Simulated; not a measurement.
Relax this structure to zero stress and force, keeping its symmetry:

```cif
data_structure
_symmetry_space_group_name_H-M 'Pm-3m'
_symmetry_Int_Tables_number 221
_cell_length_a 4.0250
_cell_length_b 4.0250
_cell_length_c 4.0250
_cell_angle_alpha 90.000
_cell_angle_beta 90.000
_cell_angle_gamma 90.000
_cell_volume 65.21
loop_
_atom_site_label
_atom_site_type_symbol
_atom_site_symmetry_multiplicity
_atom_site_Wyckoff_symbol
_atom_site_fract_x
_atom_site_fract_y
_atom_site_fract_z
_atom_site_occupancy
K1 K 1 a 0.00000 0.00000 0.00000 1
Mg1 Mg 1 b 0.50000 0.50000 0.50000 1
H1 H 3 c 0.00000 0.50000 0.50000 1
```

Method: DFT PBE, scalar-relativistic, plane waves, PAW.

Settings: cutoff 420 eV, Γ-centred mesh 8×8×8 on the computed 5-atom cell, Gaussian smearing of 0.02 eV; no spin polarisation.

**Question.** What does it relax to?

**Answer.** The volume is unchanged to within 0.01 Å³/atom to 13.04 Å³/atom, and the energy changes by under 0.1 meV/atom. Final structure:
```xyz
5
Lattice="4.0250 0.0000 0.0000 0.0000 4.0250 0.0000 0.0000 0.0000 4.0250" Properties=species:S:1:pos:R:3 pbc="T T T"
K     0.0000    0.0000    0.0000
Mg    2.0125    2.0125    2.0125
H     0.0000    2.0125    2.0125
H     2.0125    0.0000    2.0125
H     2.0125    2.0125    0.0000
```

Timing: a run of the PBE cell relaxation behind this (5 atoms in its input) took 1.2 s on 4 threads of Intel Xeon Platinum 8488C (Sapphire Rapids), with a peak memory of 0.42 GiB. Launch command: `dft run input.yaml --threads 4 --pin off --max-ram 9216MiB --backend cpu --events-out ev --progress --plain --runs-dir out`. The host was shared with other jobs. The program was a development build.
